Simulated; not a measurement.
Crystal: EuZn2P2.

```
Eu Zn P
1.0
     4.06419    0.00000    0.00000
    -2.03209    3.51969    0.00000
     0.00000    0.00000    6.91073
Eu Zn P
1 2 2
Direct
  0.00000 0.00000 0.00000
  0.33333 0.66667 0.63406
  0.66667 0.33333 0.36594
  0.33333 0.66667 0.27023
  0.66667 0.33333 0.72977
```

The cell is a database's computed one.

Base run:

```yaml
Program: an electronic-structure code
Functional: PBEsol
Potentials_or_basis: built-in PAW
Cutoff: "420 eV (not typed: the program's choice for these potentials)"
k_mesh: 6 × 6 × 4
Occupations: fermi-dirac, width 0.05 eV
Spin: collinear spin, ferromagnetic start
Starting_moments: "[10.5, 0.0, 0.0, 0.0, 0.0] μB"
Fixed_moment: 10.5 μB
```

Its results: pressure 1.1 GPa; site moments Eu +7.08; Zn +0.18; P +0.49 μB; largest force 0.692 eV/Å.

**Question.** The run is repeated on the same cell with these changes: fixed moment from 10.5 μB to 5.2 μB; moments at the start from [10.5, 0.0, 0.0, 0.0, 0.0] to [5.2, 0.0, 0.0, 0.0, 0.0]. What comes out?

**Answer.** Pressure -4.3 GPa; site moments Eu +6.23; Zn -0.07; P -0.15 μB; largest force 0.147 eV/Å.

Caveats: the total moment is fixed, so each spin has its own Fermi level; a cell with one magnetic atom can't hold antiferromagnetic order, which such compounds often take; the PAW data sets come from PBE, with cores solved anew for the run's functional, which leaves a small shift of forces and pressure; the thresholds are loose for stress.

Cost: two timed runs behind this (PBEsol single point; inputs of 5 atoms) needed 11 s of wall time each, on 2 threads of Arm Neoverse V2. Launch command: `dft run input.yaml --threads 2 --pin off --max-ram 5632MiB --backend cpu --events-out ev --progress --plain --runs-dir out`. The hosts were shared, and the program was a development build.
